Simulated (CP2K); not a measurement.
MgO2:

```xyz
12
Lattice="4.8286 0.0000 0.0000 0.0000 4.8286 0.0000 0.0000 0.0000 4.8286" Properties=species:S:1:pos:R:3 pbc="T T T"
Mg    0.0000    0.0000    0.0000
Mg    2.4143    0.0000    2.4143
Mg    2.4143    2.4143    0.0000
Mg    0.0000    2.4143    2.4143
O     2.8461    4.3968    0.4318
O     4.3968    0.4318    2.8461
O     0.4318    2.8461    4.3968
O     1.9825    1.9825    1.9825
O     2.8461    2.8461    2.8461
O     4.3968    1.9825    0.4318
O     0.4318    4.3968    1.9825
O     1.9825    0.4318    4.3968
```

The cell is a database's computed one.

Base run:

| Property | Result |
| --- | --- |
| Program | CP2K 2026.2 |
| Functional | PBE |
| Potentials or basis | POTENTIAL_UZH Mg GTH-PBE-q10, O GTH-PBE-q6; TZVP-MOLOPT-PBE-GTH basis |
| Density cutoff | 19048 eV |
| k mesh | 4 × 4 × 4 |
| Occupations | fermi-dirac, width 0.05 eV |
| Spin | no spin polarisation |

Its results: band gap on the k mesh 3.92 eV, indirect (least direct gap 4.11 eV); pressure 8.7 GPa; largest force 0.155 eV/Å.

After a change of settings the same cell gave: band gap on the k mesh 4.25 eV, indirect (least direct gap 4.45 eV); pressure 8.4 GPa; largest force 0.164 eV/Å. Which change was it?
A. potentials or basis from POTENTIAL_UZH Mg GTH-PBE-q10, O GTH-PBE-q6; TZVP-MOLOPT-PBE-GTH basis to POTENTIAL_UZH Mg GTH-PBE-q10, O GTH-PBE-q6; DZVP-MOLOPT-PBE-GTH basis; basis sets from Mg TZVP-MOLOPT-PBE-GTH-q10, O TZVP-MOLOPT-PBE-GTH-q6 to Mg DZVP-MOLOPT-PBE-GTH-q10, O DZVP-MOLOPT-PBE-GTH-q6
B. potentials or basis from POTENTIAL_UZH Mg GTH-PBE-q10, O GTH-PBE-q6; TZVP-MOLOPT-PBE-GTH basis to POTENTIAL_UZH Mg GTH-PBE-q10, O GTH-PBE-q6; TZV2P-MOLOPT-PBE-GTH basis; basis sets from Mg TZVP-MOLOPT-PBE-GTH-q10, O TZVP-MOLOPT-PBE-GTH-q6 to Mg TZV2P-MOLOPT-PBE-GTH-q10, O TZV2P-MOLOPT-PBE-GTH-q6
C. potentials or basis from POTENTIAL_UZH Mg GTH-PBE-q10, O GTH-PBE-q6; TZVP-MOLOPT-PBE-GTH basis to POTENTIAL_UZH Mg GTH-PBE-q10, O GTH-PBE-q6; ccGRB-D basis; basis sets from Mg TZVP-MOLOPT-PBE-GTH-q10, O TZVP-MOLOPT-PBE-GTH-q6 to Mg ccGRB-D-q10, O ccGRB-D-q6

C.

Caveats: the basis of atomic orbitals isn't converged, which shifts pressures, moduli and gaps.

Time and hardware: 4 timed runs behind this (PBE single point; inputs of 12 atoms) needed 37 s to 2.1 min of wall time each, on one thread of Arm Neoverse V2. Launch command: `OMP_NUM_THREADS=1 cp2k.psmp -i mgo2_scf.inp -o mgo2_scf.out`. The hosts were shared with other jobs, which can slow a run.
